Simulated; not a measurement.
## Structure relaxation of TeI

These are results of DFT PBE, scalar-relativistic, plane waves, PAW, not measurements.

The start is a database structure of TeI, space group P-1 (No. 2).

The final relaxation ran on this input, with the default PAW datasets:

```yaml
crystal:
  lattice:
    - [8.9803014974, 0.5574055771, 0.4497155233]
    - [-1.7323019886, 8.1069908492, 0.096395398]
    - [-2.0209210581, -0.5124816353, 10.6305022154]
  atoms:
    - { symbol: Te, position: [0.7214294707, 0.2044079522, 0.1301439805] }
    - { symbol: Te, position: [0.2785705293, 0.7955920478, 0.8698560195] }
    - { symbol: Te, position: [0.1839607756, 0.2805934226, 0.2531284426] }
    - { symbol: Te, position: [0.8160392244, 0.7194065774, 0.7468715574] }
    - { symbol: Te, position: [-0.041652515, 0.4815304754, 0.1730685064] }
    - { symbol: Te, position: [1.041652515, 0.5184695246, 0.8269314936] }
    - { symbol: Te, position: [-0.0437865241, 0.0037008533, 0.171984416] }
    - { symbol: Te, position: [1.0437865241, 0.9962991467, 0.828015584] }
    - { symbol: I, position: [0.6004467825, 0.1864645712, 0.3551571983] }
    - { symbol: I, position: [0.3995532175, 0.8135354288, 0.6448428017] }
    - { symbol: I, position: [0.7097537664, 0.7094258919, 0.054591435] }
    - { symbol: I, position: [0.2902462336, 0.2905741081, 0.945408565] }
    - { symbol: I, position: [0.222913519, 0.7825707676, 0.1897623284] }
    - { symbol: I, position: [0.777086481, 0.2174292324, 0.8102376716] }
    - { symbol: I, position: [0.1926413408, 0.2779887531, 0.5108750959] }
    - { symbol: I, position: [0.8073586592, 0.7220112469, 0.4891249041] }
basis:
  ecutwfc: 420
kpoints:
  mp_grid: { grid: [4, 4, 4] }
hamiltonian:
  xc: pbe
scf:
  occupations: { method: gaussian, width: 0.02 }
output:
  forces: true
  stress: true
  eigenvalues: true
relax:
  adjacent_minimum: "off"
  f_tol: 0.01
  max_steps: 80
  cell: { stress_tol: 0.05 }
```

Launched as:

```bash
dft run input.yaml --threads 4 --pin off --max-ram 10240MiB --backend cpu --events-out ev --progress --plain --runs-dir out
```

It took 2.9 min on 4 threads of Intel(R) Xeon(R) 6975P-C (Granite Rapids), on a shared host, peak memory 4.4 GiB.

End of the output:

```
SCF converged after 7 iterations
Free energy (F): -115944.128599 eV
Harris-Foulkes:  -115944.128599 eV  (|F-HF|=5.82e-11)
Internal energy: -115944.128599 eV  (E = F + TS)
E sigma→0 (E₀):  -115944.128599 eV
Fermi energy:    4.146108 eV
--- Per-component energies (eV) ---
  E_band       = -6055.566125
  E_kinetic    = 2939.912293
  E_local      = -35163.735445  (includes V_loc(G=0)·N_el)
  E_nonlocal   = -3214.365015
  E_hartree    = 18793.373002
  E_xc         = -2009.202372
  E_vxc        = -1847.500826  (∫ρ·V_xc dr)
  E_paw        = -75819.509657  (= ΣΔE_a)
  E_vpaw       = -6356.621025  (= ΣTr[D̂ρ^β])
  E_aug_tail   = -0.001530  (compensation charges beyond the density's cutoff)
  E_ewald      = -21470.599875
  E_smearing   =  0.000000  (= −TS)
  E_closure    =  0.000000  (closes the sum)
  Σ components = -115944.128599   (vs F -115944.128599, Δ=0.00e0)
--- Forces (eV/Å), atoms counted from 1 ---
  atom   1  Te     0.00559190     0.00195354     0.00161724
  atom   2  Te    -0.00559190    -0.00195354    -0.00161724
  atom   3  Te    -0.00068207    -0.00027233     0.00467645
  atom   4  Te     0.00068207     0.00027233    -0.00467645
  atom   5  Te     0.00521782     0.00522746    -0.00183733
  atom   6  Te    -0.00521782    -0.00522746     0.00183733
  atom   7  Te    -0.00025111    -0.00266512    -0.00290276
  atom   8  Te     0.00025111     0.00266512     0.00290276
  atom   9  I     -0.00130131    -0.00218791     0.00145129
  atom  10  I      0.00130131     0.00218791    -0.00145129
  atom  11  I      0.00574675     0.00189756    -0.00108001
  atom  12  I     -0.00574675    -0.00189756     0.00108001
  atom  13  I     -0.00436745    -0.00317460    -0.00518432
  atom  14  I      0.00436745     0.00317460     0.00518432
  atom  15  I     -0.00299380    -0.00036340    -0.00624001
  atom  16  I      0.00299380     0.00036340     0.00624001
  max |Σ_I F_I| component: 0.00e0 eV/Å
--- Stress (GPa, compression-positive) ---
       -0.000726      -0.004883       0.021631
       -0.004883      -0.008206       0.007192
        0.021631       0.007192       0.026379
  P = ⅓ Tr σ = 0.0058 GPa (0.058 kbar)
--- Relaxed structure (1 steps of the walk, 1 accepted, 1 SCFs on fresh bases) ---
  F+E_penalty+E_count = -115944.12859861 eV   max|allowed force component| = 6.240e-3 eV/Å   (the final SCF, on the basis selected at the relaxed cell)
  cell:  # Å, volume = 792.3018 Å³
    - [8.980301, 0.557406, 0.449716]
    - [-1.732302, 8.106991, 0.096395]
    - [-2.020921, -0.512482, 10.630502]
  atoms:
    - { symbol: Te, position: [0.721429, 0.204408, 0.130144] }
    - { symbol: Te, position: [0.278571, 0.795592, 0.869856] }
    - { symbol: Te, position: [0.183961, 0.280593, 0.253128] }
    - { symbol: Te, position: [0.816039, 0.719407, 0.746872] }
    - { symbol: Te, position: [-0.041653, 0.481530, 0.173069] }
    - { symbol: Te, position: [1.041653, 0.518470, 0.826931] }
    - { symbol: Te, position: [-0.043787, 0.003701, 0.171984] }
    - { symbol: Te, position: [1.043787, 0.996299, 0.828016] }
    - { symbol: I, position: [0.600447, 0.186465, 0.355157] }
    - { symbol: I, position: [0.399553, 0.813535, 0.644843] }
    - { symbol: I, position: [0.709754, 0.709426, 0.054591] }
    - { symbol: I, position: [0.290246, 0.290574, 0.945409] }
    - { symbol: I, position: [0.222914, 0.782571, 0.189762] }
    - { symbol: I, position: [0.777086, 0.217429, 0.810238] }
    - { symbol: I, position: [0.192641, 0.277989, 0.510875] }
    - { symbol: I, position: [0.807359, 0.722011, 0.489125] }
```

Total energies depend on the potentials used, so only differences within one code and one set of settings carry meaning.

The result has space group P-1 (No. 2). Te on Wyckoff site i (2 atoms of the primitive cell) has 1 I at 2.80 Å and 2 Te at 2.87–2.89 Å; around Te on Wyckoff site i (2 atoms of the primitive cell) lie 1 I at 2.78 Å and 2 Te at 2.85–2.89 Å; Te on Wyckoff site i (2 atoms of the primitive cell) has 2 Te at 2.85–2.89 Å and 2 I at 3.17–3.26 Å; around Te on Wyckoff site i (2 atoms of the primitive cell) lie 2 Te at 2.87–2.89 Å and 2 I at 3.18–3.21 Å.

Against the elements it lies at -0.075 eV/atom. Energies over the elements count from the elements' standard structures at the same level, with no empirical corrections.

No dispersion correction is applied, so the spacing between layers, chains or molecules is poorly fixed, and with it the volume and density. Spin–orbit coupling is left out.

Symmetry constrained the relaxation, so the result can be a saddle point.